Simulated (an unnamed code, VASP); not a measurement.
# Two plane-wave programs on Hf

```
Hf
1.0
    -1.67380    1.67380    1.67380
     1.67380   -1.67380    1.67380
     1.67380    1.67380   -1.67380
Hf
1
Direct
  0.00000 0.00000 0.00000
```

Alike in both runs: task relaxation of cell and atoms; functional PBEsol; k mesh 8 × 8 × 8; occupations gaussian, width 0.1 eV; no spin polarisation.

|  | VASP | unnamed code |
| --- | --- | --- |
| version | VASP 6.6.1 | unnamed code |
| potentials or method | VASP PAW PBE potentials, release 64 (Hf_pv) | scalar-relativistic, plane waves, PAW |
| plane-wave cutoff (eV) | 600 | 420 |
| valence electrons in the cell | 10 | 26 |

|  | VASP | unnamed code | unnamed code less VASP |
| --- | --- | --- | --- |
| gap on the k mesh at the Fermi level, each at its own relaxed structure (eV) | none | none | - |
| relaxed volume (Å³/atom) | 21.25 | 21.35 | +0.096 |
| relaxed cell length with the largest relative difference (Å) | 3.022 | 3.027 | +0.0046 |
| energy change over the relaxation (meV/atom) | -123 | -126 | -3.1 |

A gap of «none» marks a metal or a gap that the smearing closes. The two sets of potentials don't hold the same shells in valence.

Caveats: the PAW data sets were made with another functional, which shifts forces and pressure a little (VASP). The runs have no spin-orbit coupling, so splittings on Hf are missing.

Run times:

|  | VASP | unnamed code |
| --- | --- | --- |
| wall time | not given | 4.6 s |
| run on | 1 core | 1 thread |
| processor | Intel Xeon Platinum 8259CL (Skylake/Cascade Lake) | Intel Xeon Platinum 8259CL (Skylake/Cascade Lake) |
| launch command | `mpirun -np 1 vasp_std > vasp.out` | `dft run input.yaml --threads 1 --pin off --max-ram 2560MiB --backend cpu --events-out ev --progress --plain --runs-dir out` |

Each run was timed once on a shared host, so it is rough. The unnamed code's time covers its whole relaxation, of 4 steps. The unnamed code was a development build.
